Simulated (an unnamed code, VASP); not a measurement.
## One calculation of ZrS, two programs

The input INCAR:

```
SYSTEM = ZrS
  ALGO = Fast
  EDIFF = 1E-7
  ENCUT = 520
  GGA = PE
  ISIF = 2
  ISMEAR = 0
  LASPH = .True.
  LCHARG = .False.
  LREAL = .False.
  LWAVE = .False.
  NBANDS = 16
  NELM = 100
  PREC = Accurate
  SIGMA = 0.1
```

File KPOINTS:

```
k-points
0
Gamma
  14 14 14
  0 0 0
```

The input POSCAR:

```
ZrS
1.0
    0.0000000000      2.6655331209      2.6655331209
    2.6655331209      0.0000000000      2.6655331209
    2.6655331209      2.6655331209      0.0000000000
Zr S
1 1
Direct
    0.0000000000      0.0000000000      0.0000000000
    0.5000000000      0.5000000000      0.5000000000
```

Input for the unnamed code:

```yaml
crystal:
  lattice:
    - [0.0, 2.6655331209, 2.6655331209]
    - [2.6655331209, 0.0, 2.6655331209]
    - [2.6655331209, 2.6655331209, 0.0]
  atoms:
    - { symbol: Zr, position: [0.0, 0.0, 0.0] }
    - { symbol: S, position: [0.5, 0.5, 0.5] }
basis:
  ecutwfc: 420
kpoints:
  mp_grid: { grid: [14, 14, 14] }
hamiltonian:
  xc: pbe
scf:
  occupations: { method: gaussian, width: 0.1 }
output:
  forces: true
  stress: true
  eigenvalues: true
```

Alike in both runs: task single point; functional PBE; k mesh 14 × 14 × 14; occupations gaussian, width 0.1 eV; no spin polarisation.

```csv
,VASP,unnamed code
version,VASP 6.6.1,unnamed code
potentials or method,"VASP PAW PBE potentials, release 64 (Zr_sv, S)","scalar-relativistic, plane waves, PAW"
plane-wave cutoff (eV),520,420
valence electrons in the cell,18,18
```

```csv
,VASP,unnamed code,unnamed code less VASP
gap on the k mesh at the Fermi level (eV),none,none,-
pressure (GPa),-6.8,-6.8,-0.03
```

A gap of «none» marks a metal or a gap that the smearing closes.

How long it took:

|  | unnamed code | VASP |
| --- | --- | --- |
| wall time | 2.8 s | not given |
| run on | 1 thread | 1 core |
| processor | AMD EPYC 7B13 (Zen 3) | Intel Xeon Platinum 8488C (Sapphire Rapids) |
| launch command | `dft run input.yaml --threads 1 --pin off --max-ram 2560MiB --backend cpu --events-out ev --progress --plain --runs-dir out` | `mpirun -np 1 vasp_std > vasp.out` |

Each time is that of a single run on a shared host, so it is rough. A time includes anything else that the run computed. The unnamed code was a development build.
